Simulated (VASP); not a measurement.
# GaCuSe2 (P4/mmm) in VASP: a series of runs, part 2 of 2

VASP 6.6.1. Earlier steps stand in the parts before.

### 4 Single point, PBE0

File POSCAR:

```
GaCuSe2
1.0
    3.7744160000      0.0000000000      0.0000000000
    0.0000000000      3.7744160000      0.0000000000
    0.0000000000      0.0000000000      5.2658910000
Se Ga Cu
2 1 1
Direct
    0.5000000000      0.5000000000      0.0000000000
    0.0000000000      0.0000000000      0.5000000000
    0.5000000000      0.5000000000      0.5000000000
    0.0000000000      0.0000000000      0.0000000000
```

File INCAR.step1:

```
SYSTEM = GaCuSe2
PREC = Accurate
ENCUT = 300
EDIFF = 1E-5
ISMEAR = 0
SIGMA = 0.01
LREAL = .False.
LASPH = .True.
NELM = 100
ALGO = Normal
ISIF = 2
LWAVE = .True.
LCHARG = .False.
NBANDS = 26
NKRED = 1
GGA = PE
```

File INCAR.step2:

```
SYSTEM = GaCuSe2
PREC = Accurate
ENCUT = 300
EDIFF = 1E-6
ISMEAR = 0
SIGMA = 0.01
LREAL = .False.
LASPH = .True.
NELM = 100
ALGO = Normal
ISIF = 2
LWAVE = .False.
LCHARG = .False.
GGA = PE
LHFCALC = .True.
AEXX = 0.25
PRECFOCK = Fast
NBANDS = 26
NKRED = 1
ISTART = 1
```

File KPOINTS:

```
regular mesh
0
Gamma
  4 4 3
  0 0 0
```

Potentials or basis: VASP PAW PBE potentials, release 64 (Se, Ga_d, Cu).

Launch:

```bash
cat potpaw_PBE.64/Se/POTCAR potpaw_PBE.64/Ga_d/POTCAR potpaw_PBE.64/Cu/POTCAR > POTCAR
cp INCAR.step1 INCAR
mpirun -np 1 vasp_std > vasp.out
cp INCAR.step2 INCAR
mpirun -np 1 vasp_std > vasp.out
```

OUTCAR:

```text
SYSTEM = GaCuSe2
   PREC = Accurate
   ENCUT = 300
   EDIFF = 1E-6
   ISMEAR = 0
   LREAL = .False.
   LASPH = .True.
   NELM = 100
   ISIF = 2
   GGA = PE
   LHFCALC = .True.
   AEXX = 0.25
   PRECFOCK = Fast
   NKRED = 1
   ISTART = 1

 Found     12 irreducible k-points:

 Following reciprocal coordinates:
            Coordinates               Weight
  0.000000  0.000000  0.000000      1.000000
  0.250000  0.000000  0.000000      4.000000
  0.500000  0.000000  0.000000      2.000000
  0.250000  0.250000  0.000000      4.000000
  0.500000  0.250000  0.000000      4.000000
  0.500000  0.500000  0.000000      1.000000
   k-points           NKPTS =     12   k-points in BZ     NKDIM =     48   number of bands    NBANDS=     26
   number of dos      NEDOS =    301   number of ions     NIONS =      4
   total plane-waves  NPLWV =  17280
   dimension x,y,z NGX =    24 NGY =   24 NGZ =   30
   dimension x,y,z NGXF=    48 NGYF=   48 NGZF=   60
   ions per type =               2   1   1
   NGX,Y,Z   is equivalent  to a cutoff of  10.57, 10.57,  9.47 a.u.
   NGXF,Y,Z  is equivalent  to a cutoff of  21.14, 21.14, 18.94 a.u.
 SYSTEM =  GaCuSe2
   PREC   = accura    normal or accurate (medium, high low for compatibility)
   ISTART =      1    job   : 0-new  1-cont  2-samecut
[... 67 lines left out ...]
 val. band max:        4.7425385785   @ k =   0.5000   0.0000   0.3333
 cond. band min:       5.2019483892   @ k =   0.2500   0.0000   0.0000
 fundamental gap:      0.4594098107
 Fermi energy:         4.7425385785

 k-point     1 :       0.0000    0.0000    0.0000
  band No.  band energies     occupation
      1     -13.8605      2.00000
      2     -13.7547      2.00000
      3     -13.7394      2.00000
      4     -13.6931      2.00000
      5     -13.6931      2.00000
      6     -11.7142      2.00000
[... 163 lines left out ...]
     25      16.0168      0.00000
     26      18.6634      0.00000

 [... further k-points ...]

------------------------ aborting loop because EDIFF is reached ----------------------------------------

  FORCE on cell =-STRESS in cart. coord.  units (eV):
  Direction    XX          YY          ZZ          XY          YZ          ZX
  --------------------------------------------------------------------------------------
  -------------------------------------------------------------------------------------
  Total       -1.5558471     -1.5558471     -0.0594777      0.0000000      0.0000000     -0.0000000
  in kB      -33.2281464    -33.2281464     -1.2702623      0.0000000      0.0000000     -0.0000000
  external PRESSURE =     -22.5755184 kB  Pullay stress =       0.0000000 kB

 VOLUME and BASIS-vectors are now :
 -----------------------------------------------------------------------------
  energy-cutoff  :      300.00
  volume of cell :       75.02
      direct lattice vectors                 reciprocal lattice vectors
     3.774416000  0.000000000  0.000000000     0.264941649  0.000000000  0.000000000
     0.000000000  3.774416000  0.000000000     0.000000000  0.264941649  0.000000000
     0.000000000  0.000000000  5.265891000     0.000000000  0.000000000  0.189901386

 POSITION                                       TOTAL-FORCE (eV/Angst)
 -----------------------------------------------------------------------------------
      1.88721      1.88721      0.00000         0.000000      0.000000      0.000000
      0.00000      0.00000      2.63295         0.000000      0.000000      0.000000
      1.88721      1.88721      2.63295         0.000000      0.000000      0.000000
      0.00000      0.00000      0.00000         0.000000      0.000000      0.000000
 -----------------------------------------------------------------------------------
    total drift:                               -0.000008     -0.000005      0.000003

  FREE ENERGIE OF THE ION-ELECTRON SYSTEM (eV)
  ---------------------------------------------------
  free  energy   TOTEN  =       -18.3128481180 eV

  energy  without entropy=      -18.3123779600  energy(sigma->0) =      -18.31261304
```

OUTCAR.step1:

```text
SYSTEM = GaCuSe2
   PREC = Accurate
   ENCUT = 300
   EDIFF = 1E-5
   ISMEAR = 0
   LREAL = .False.
   LASPH = .True.
   NELM = 100
[... 287 lines left out ...]
      0.00000      0.00000      2.63295         0.000000      0.000000      0.000000
      1.88721      1.88721      2.63295         0.000000      0.000000      0.000000
      0.00000      0.00000      0.00000         0.000000      0.000000      0.000000
 -----------------------------------------------------------------------------------
    total drift:                                0.000000      0.000000     -0.000000

  FREE ENERGIE OF THE ION-ELECTRON SYSTEM (eV)
  ---------------------------------------------------
  free  energy   TOTEN  =       -14.3591783120 eV

  energy  without entropy=      -14.3579114332  energy(sigma->0) =      -14.35854487
```

Wall time 6.3 min (1 thread of Intel Xeon Platinum 8488C (Sapphire Rapids), shared host); peak memory 0.15 GiB.

These settings aren't checked as converged: the numbers below hold their error.

What came out:

| Item | Value |
| --- | --- |
| Free energy | -18.3128 eV |
| Band gap on the k mesh | none (metal or under the smearing width) |

Caveat: the k mesh is coarse (spacing up to 0.42 Å⁻¹), so the values aren't converged, least of all with exact exchange; the cutoff is under 1.25 times the usual one of these potentials, so pressure, stress and relaxed cells hold a basis-set (Pulay) error; the PAW data sets were made with another functional, which shifts forces and pressure a little; the run has no spin polarisation.

### 5 Single point, PBE0

POSCAR is that of step 4.

File INCAR.step1:

```
SYSTEM = GaCuSe2
PREC     = Accurate       ! precision mode
ENCUT    = 350            ! plane-wave cutoff, eV
EDIFF    = 1E-5           ! SCF threshold, eV
ISMEAR   = 0              ! smearing method
SIGMA    = 0.01           ! smearing width, eV
LREAL    = .False.        ! projectors in reciprocal space
LASPH    = .True.         ! aspherical terms in the spheres
NELM     = 100            ! most SCF steps
ALGO     = Normal         ! electronic algorithm
ISIF     = 2              ! what is computed and relaxed
LWAVE    = .True.         ! write WAVECAR
LCHARG   = .False.        ! write CHGCAR
NBANDS   = 26             ! bands
NKRED    = 2            
GGA      = PE             ! functional
```

File INCAR.step2:

```
SYSTEM = GaCuSe2
PREC     = Accurate       ! precision mode
ENCUT    = 350            ! plane-wave cutoff, eV
EDIFF    = 1E-6           ! SCF threshold, eV
ISMEAR   = 0              ! smearing method
SIGMA    = 0.01           ! smearing width, eV
LREAL    = .False.        ! projectors in reciprocal space
LASPH    = .True.         ! aspherical terms in the spheres
NELM     = 100            ! most SCF steps
ALGO     = Normal         ! electronic algorithm
ISIF     = 2              ! what is computed and relaxed
LWAVE    = .False.        ! write WAVECAR
LCHARG   = .False.        ! write CHGCAR
GGA      = PE             ! functional
LHFCALC  = .True.         ! exact exchange
AEXX     = 0.25           ! exact-exchange fraction
PRECFOCK = Fast         
NBANDS   = 26             ! bands
NKRED    = 2            
ISTART   = 1
```

File KPOINTS:

```
regular mesh
0
Gamma
  2 2 2
  0 0 0
```

Launch:

```bash
cat potpaw_PBE.64/Se/POTCAR potpaw_PBE.64/Ga_d/POTCAR potpaw_PBE.64/Cu/POTCAR > POTCAR
cp INCAR.step1 INCAR
mpirun -np 1 vasp_std > vasp.out
cp INCAR.step2 INCAR
mpirun -np 1 vasp_std > vasp.out
```

It took 17 s on 1 thread of Intel Xeon 6975P-C (Granite Rapids), shared host; peak memory 0.15 GiB.

The run converged, but some of its settings lie outside the range that counts as converged, so its numbers aren't taken as properties of the crystal.

What came out:

```yaml
Free_energy: -21.3189 eV
Pressure: -2.4 GPa
Band_gap_on_the_k_mesh: none (metal or under the smearing width)
```

Caveat: the k mesh is coarse (spacing up to 0.83 Å⁻¹), so the values aren't converged, least of all with exact exchange; the cutoff is under 1.25 times the usual one of these potentials, so pressure, stress and relaxed cells hold a basis-set (Pulay) error; the PAW data sets were made with another functional, which shifts forces and pressure a little; the run has no spin polarisation.

### 6 Single point, PBE0

POSCAR is that of step 5.

INCAR.step1, as its differences from that of step 5:

```diff
@@ -14,3 +14,3 @@
 NBANDS   = 26             ! bands
-NKRED    = 2            
+NKRED    = 1            
 GGA      = PE             ! functional
```

INCAR.step2, as its differences from that of step 5:

```diff
@@ -16,5 +16,5 @@
 AEXX     = 0.25           ! exact-exchange fraction
-PRECFOCK = Fast         
+PRECFOCK = Medium       
 NBANDS   = 26             ! bands
-NKRED    = 2            
+NKRED    = 1            
 ISTART   = 1
```

File KPOINTS:

```
regular mesh
0
Gamma
  3 3 2
  0 0 0
```

Potentials or basis: VASP PAW PBE potentials, release 64 (Se, Ga_d, Cu).

Launch:

```bash
cat potpaw_PBE.64/Se/POTCAR potpaw_PBE.64/Ga_d/POTCAR potpaw_PBE.64/Cu/POTCAR > POTCAR
cp INCAR.step1 INCAR
mpirun -np 1 vasp_std > vasp.out
cp INCAR.step2 INCAR
mpirun -np 1 vasp_std > vasp.out
```

It took 4 min on 1 thread of Intel Xeon 6975P-C (Granite Rapids), shared host; peak memory 0.17 GiB.

The run converged, but some of its settings lie outside the range that counts as converged, so its numbers aren't taken as properties of the crystal.

Results:

```
Free energy            : -18.5930 eV
Pressure               : -1.8 GPa
Band gap on the k mesh : none (metal or under the smearing width)
```

Caveat: the k mesh is coarse (spacing up to 0.60 Å⁻¹), so the values aren't converged, least of all with exact exchange; the cutoff is under 1.25 times the usual one of these potentials, so pressure, stress and relaxed cells hold a basis-set (Pulay) error; the PAW data sets were made with another functional, which shifts forces and pressure a little; the run has no spin polarisation.
